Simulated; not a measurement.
# Perturbing WO3

Base: a measured structure from the Crystallography Open Database (COD), its atoms then relaxed with PBE in this cell.

```
CELL_PARAMETERS angstrom
7.29800 0.00000 0.00000
-3.64900 6.32025 0.00000
0.00000 0.00000 3.89900
ATOMIC_POSITIONS crystal
W 0.50000 0.00000 0.00000
W 0.50000 0.50000 0.00000
W 0.00000 0.50000 0.00000
O 0.50000 0.00000 0.50000
O 0.50000 0.50000 0.50000
O 0.00000 0.50000 0.50000
O 0.21157 0.42313 0.00000
O 0.78843 0.21157 0.00000
O 0.57687 0.78843 0.00000
O 0.78843 0.57687 0.00000
O 0.21157 0.78843 0.00000
O 0.42313 0.21157 0.00000
```

Atom numbers follow the list; atoms alike are taken as one site, whose name carries the number of the first.

All values are calculated (DFT, PBE, plane waves and PAW (field gradients read without the response of the frozen cores, which leaves them typically 4 to 6 % off), scalar-relativistic, 420 eV cutoff, Γ-centred 4×4×6 k-points, Fermi–Dirac smearing 0.02 eV), not measured.

Gradients in 10²¹ V/m²:

| site | atoms | V_zz base | η base | V_zz variant | η variant |
| --- | --- | --- | --- | --- | --- |
| W1 | 1 | 18.80 | 0.46 | 27.7 | 0.62 |
| W2 | 2, 3 | 18.80 | 0.46 | 28.7 | 0.87 |
| O4 | 4 | 4.60 | 0.02 | 4.80 | 0.09 |
| O5 | 5, 6 | 4.60 | 0.02 | 4.72 | 0.16 |
| O7 | 7, 10 | 2.12 | 0.14 | 0.54 | 0.55 |
| O8 | 8, 9, 11, 12 | 2.12 | 0.14 | 1.87 | 0.24 |

Problem. Which change was made?
A. atom 7 (O) moved by 0.15 Å along (0.150, 0.000, 0.000) Å
B. x compressed by 3 %, ions at fixed fractional positions
C. volume scaled by 0.97, ions at fixed fractional positions
D. volume scaled by 1.06, ions at fixed fractional positions

Solution. B. It leaves 6 symmetry-distinct sites where the base has 3, which no other option does. The largest change of V_zz is on W2, from 18.80 to 28.7. In per cent, |V_zz| changes by +47 to +53 on W, -74 to +4 on O (all sites that start above 0.5). Where |V_zz| stays above 0.1 and the axes keep their order, η moves most on O7, from 0.14 to 0.55. On O8 V_xx and V_yy change places (or their axes turn by over 50°), so the two values of η hide a larger change.

Without spin–orbit coupling the gradients at and beside W can be off by some per cent, at some sites by more.
For the base: At this cell the PBE pressure is 3.0 GPa (principal stresses up to 9 GPa in size), so it isn't the equilibrium cell of PBE.
For the variant: With a gap of 0.6 eV on this mesh, small gradients can still move by 0.1 × 10²¹ V/m² or more as the k-mesh gets denser. At this changed cell the PBE pressure is 11 GPa. The atoms aren't relaxed in the changed cell (largest force 0.8 eV/Å).

Run times: 5 timed runs behind this (inputs of 12 atoms) took 12 to 42 s of wall time each (median 20 s), on one thread of Intel Xeon Platinum 8259CL (Skylake/Cascade Lake). Launch command: `dft run input.yaml --threads 1 --pin off --max-ram 3072MiB --backend cpu --events-out ev --progress --plain --runs-dir out`. The hosts were shared, and the program was a development build.
